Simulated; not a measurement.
**From three elastic constants to directional properties of Zn2SnO4**

Theory: DFT PBEsol, scalar-relativistic, plane waves, PAW. Cutoff 420 eV, 8×8×8 k-points (Γ-centred), fixed occupations. No spin polarisation.

The cell, relaxed at this level:
```cif
data_structure
_symmetry_space_group_name_H-M 'Fd-3m:1'
_symmetry_Int_Tables_number 227
_cell_length_a 8.6369
_cell_length_b 8.6369
_cell_length_c 8.6369
_cell_angle_alpha 90.000
_cell_angle_beta 90.000
_cell_angle_gamma 90.000
_cell_volume 644.28
loop_
_atom_site_label
_atom_site_type_symbol
_atom_site_symmetry_multiplicity
_atom_site_Wyckoff_symbol
_atom_site_fract_x
_atom_site_fract_y
_atom_site_fract_z
_atom_site_occupancy
Zn1 Zn 16 c 0.62500 0.87500 0.37500 1
Sn1 Sn 8 b 0.00000 0.00000 0.50000 1
O1 O 32 e 0.36750 0.13250 0.13250 1
```

With ions relaxed, on the cubic axes: C11 = 202.1, C12 = 150.6, C44 = 75.1 GPa. The density is 6.463 g/cm³. Zone-centre modes weren't checked beside this run.

Question: Is the crystal stable against strain, and how anisotropic is it?

Answer: Born's conditions hold: C11 + 2C12 = 503.3, C11 − C12 = 51.6 and C44 = 75.1 GPa are all positive. B = (C11 + 2C12)/3 = 167.8 GPa. The two shear moduli are C44 and C′ = (C11 − C12)/2 = 25.8 GPa, so Zener's ratio is A = C44/C′ = 2.91: the tetragonal shear C′ is the soft one, as in many fcc and bcc metals and zincblende crystals. The Cauchy pressure C12 − C44 is 75.5 GPa; it would vanish for pair forces between atoms on inversion centres at zero pressure, and a positive value is usual with metallic or many-body binding, and where atoms off inversion centres relax under shear, which lowers C44.

Question: Give the sound speeds along the three symmetry directions.

Answer: The Christoffel equation gives ρv² for each branch:
| direction | branch | ρv² | GPa | v (m/s) |
| --- | --- | --- | --- | --- |
| [100] | L | C11 | 202.1 | 5592 |
| [100] | T (×2) | C44 | 75.1 | 3409 |
| [110] | L | (C11 + C12 + 2C44)/2 | 251.5 | 6238 |
| [110] | T, u ∥ [001] | C44 | 75.1 | 3409 |
| [110] | T, u ∥ [1-10] | (C11 − C12)/2 | 25.8 | 1997 |
| [111] | L | (C11 + 2C12 + 4C44)/3 | 267.9 | 6438 |
| [111] | T (×2) | (C11 − C12 + C44)/3 | 42.2 | 2556 |

Question: How does Young's modulus depend on direction?

Answer: Inverting gives S11 = 13.592, S12 = -5.803, S44 = 13.314 TPa⁻¹. Along a unit vector (l, m, n), 1/E = S11 − 2(S11 − S12 − S44/2)(l²m² + m²n² + n²l²), where the last bracket is 0, 1/4 and 1/3 for [100], [110] and [111]: E = 74, 138 and 196 GPa. With A > 1 the body diagonal is stiffest. For a film on (001), the biaxial modulus is C11 + C12 − 2C12²/C11 = 128 GPa and the normal strain is −2C12/C11 = -1.49 times the in-plane one.

Cost: 1 run of about 25 core-minutes, on Arm Neoverse V1 (shared hosts).

The crystal resists compression well but yields easily to tetragonal shear, so its strong anisotropy comes from a small C′ of 25.8 GPa rather than from an unusually large C44. The site geometry suggests why. The tetrahedral Sn–O bonds point along the body diagonals, so a load along [111] stretches some of them directly, whereas tetragonal shear leaves their lengths unchanged to first order. That shear is opposed mainly by angle bending and by the octahedral Zn–O bonds, which are probably more compliant because Zn is divalent.

The cell is, however, a normal spinel with all Sn on tetrahedral sites, while Zn2SnO4 is known as an inverse spinel, with Zn on the tetrahedral sites and Zn and Sn sharing the octahedral ones. Moving Sn into the octahedra would put stronger bonds close to the cube axes and probably raise C′, reducing the anisotropy. The constants therefore support mechanical stability under small homogeneous strains for this cation arrangement, but aren't a reliable guide to the directional stiffness or sound speeds of the real material.
